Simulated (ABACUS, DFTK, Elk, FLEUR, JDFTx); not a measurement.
# Equation of state of LiF under PBEsol

```
F Li
1.0
     0.00000    2.01400    2.01400
     2.01400    0.00000    2.01400
     2.01400    2.01400    0.00000
F Li
1 1
Direct
  0.50000 0.50000 0.50000
  0.00000 0.00000 0.00000
```

The cell was scaled at fixed shape and fractions and run with ABACUS, PseudoDojo NC SR 0.4.1 PBEsol standard, plane waves, cutoff 1143 eV; PBEsol, k mesh 11 × 11 × 11 on the cell of 2 atoms, fermi-dirac occupations of 0.05 eV, no spin polarisation, no spin-orbit coupling. Energies are those that the program minimises, any entropy of the smearing included.

```tsv
V (Å³/atom)	energy over the lowest row (meV/atom)
7.6790	3.333
7.8424	0.819
8.0058	0.000
8.1692	0.702
8.3326	?
8.4959	6.076
8.6593	10.486
```

Problem. Fit the third-order Birch-Murnaghan form, give V0, B0 and B′, and predict the energy left open.

Solution. With y = (V0/V)^(2/3), E = E0 + (9 V0 B0/16) [(y - 1)³ B′ + (y - 1)² (6 - 4y)]. Least squares through the rows shown give V0 = 8.0092 Å³/atom, E0 = -0.001 meV, B0 = 72.95 GPa (1 eV/Å³ = 160.218 GPa) and B′ = 4.22, with a largest miss of 0.001 meV. At V = 8.3326 the form with these constants gives 2.774 meV; the run gave 2.774 meV an atom. Other set-ups at this level, from all their volumes (Å³/atom, GPa): DFTK, PseudoDojo SR PBEsol 0.4.1 standard (PBEsol): V0 8.009, B0 72.98; Elk, all-electron APW+lo, large basis: V0 8.032, B0 72.47; FLEUR, all-electron, FLAPW: V0 8.017, B0 75.07; JDFTx, PseudoDojo-SR-PBEsol-0.4.1-standard with smoothed tails: V0 8.009, B0 72.98. Measured volume: 8.158 Å³/atom at 298.15 K (a printed reference work), so the fit lies -1.8 % from it. The runs are for a static lattice.

Wall time of the runs with 2 atoms in the input, where recorded: PBEsol equation of state in Elk, 4.2 min on 2 threads of Arm Neoverse V2. Each time covers all that its run computed. The hosts were shared, so the times are rough.
